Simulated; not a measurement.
# BaPtSi3 (BaSi3Pt-type): other levels of theory at one geometry

An exercise on one series of results from a longer session: the logs are not shown, and one member is left open.

Program: an electronic-structure code. Level of theory: DFT at several levels, plane waves, PAW. These are calculated values, not measurements.

1 further run of the same task is left out (it didn't finish). Runs told in other sessions of the task aren't counted.

### The system as given

Symmetry: I4mm, No. 107, tetragonal system. The conventional cell has a = 4.440 Å, b = 4.440 Å, c = 10.086 Å, α = 90.00°, β = 90.00°, γ = 90.00°. Ba (site symmetry 4mm) has 12 Si at 3.31 to 3.41 Å and 5 Pt at 3.48 to 3.55 Å in its first shell of neighbours. Pt (site symmetry 4mm) has 5 Si at 2.47 to 2.58 Å in its first shell of neighbours. Around Si (site symmetry 4mm) lie 1 Pt at 2.58 Å and 4 Si at 2.61 Å and 4 Ba at 3.32 Å. Si (site symmetry 2mm) has 2 Pt at 2.47 Å and 2 Si at 2.61 Å and 4 Ba at 3.31 to 3.41 Å in its first shell of neighbours.

As a file:

```
CELL_PARAMETERS angstrom
-2.22020 2.22020 5.04321
2.22020 -2.22020 5.04321
2.22020 2.22020 -5.04321
ATOMIC_POSITIONS crystal
Ba 0.60117 0.60117 0.00000
Pt 0.24933 0.24933 0.00000
Si 0.99404 0.99404 0.00000
Si 0.35713 0.85713 0.50000
Si 0.85713 0.35713 0.50000
```

An earlier run at PBE left this cell at 19.888 Å³/atom and 0.01 GPa (10×10×10 mesh), metallic.

Levels to run: PBE+SOC; r²SCAN; PBEsol; LDA. Hardware: 4 threads of Arm Neoverse V1, shared host.

Set-up of the first run:

Contents of input.yaml:

```yaml
crystal:
  lattice:
    - [-2.2202008129, 2.2202008129, 5.0432117322]
    - [2.2202008129, -2.2202008129, 5.0432117322]
    - [2.2202008129, 2.2202008129, -5.0432117322]
  atoms:
    - { symbol: Ba, position: [0.6011724406, 0.6011724406, 0.0] }
    - { symbol: Pt, position: [0.249331801, 0.249331801, 0.0] }
    - { symbol: Si, position: [0.9940381115, 0.9940381115, 0.0] }
    - { symbol: Si, position: [0.3571283284, 0.8571283284, 0.5] }
    - { symbol: Si, position: [0.8571283284, 0.3571283284, 0.5] }
basis:
  ecutwfc: 420
  ecutrho_ratio: 4
kpoints:
  mp_grid: { grid: [10, 10, 10] }
hamiltonian:
  xc: pbe
scf:
  occupations: { method: gaussian, width: 0.05 }
output:
  forces: true
  stress: true
  eigenvalues: true
  populations: true
  dos: { projected: true, de: 0.02 }
  write_density: true
  write_potential: true
  elf: true
  volumetric_format: npy
magnetization:
  noncollinear: true
  spin_orbit: true
```

Run with:

```
$ dft run input.yaml --threads 4 --pin off --max-ram 7168MiB --backend cpu --events-out ev --progress --plain --runs-dir out
```

Steps of the session up to this table: PBE+SOC; r²SCAN; PBEsol; LDA.

One of the session's tables, all rows but one given; the rest of the session is left out.

| level | pressure (GPa) |
| --- | --- |
| PBE | 0.0 |
| LDA | -5.4 |
| PBEsol | -3.5 |
| PBE+SOC | ? |
| r²SCAN | -0.9 |

**Question.** Estimate the row for PBE+SOC.

**Answer.** pressure (GPa): -0.2. In the column «pressure (GPa)» it lies between r²SCAN (-0.9) and PBE (0.0).

The pressure runs from -5.4 GPa (LDA) to 0.0 GPa (PBE); a negative pressure means that level wants a smaller cell, a positive one a larger cell. Total energies of different levels have different zeros and can't be compared.

Wall-clock times with 5 atoms in the input: PBEsol single point, 9.7 s; LDA single point, 10 s; r2SCAN single point, 19 s; PBE single point, 64 s; PBE single point with spin-orbit coupling, 73 s. They ran on 4 threads of Arm Neoverse V1. Each time covers all that its run computed. The machines were shared with other jobs. The program was a development build.
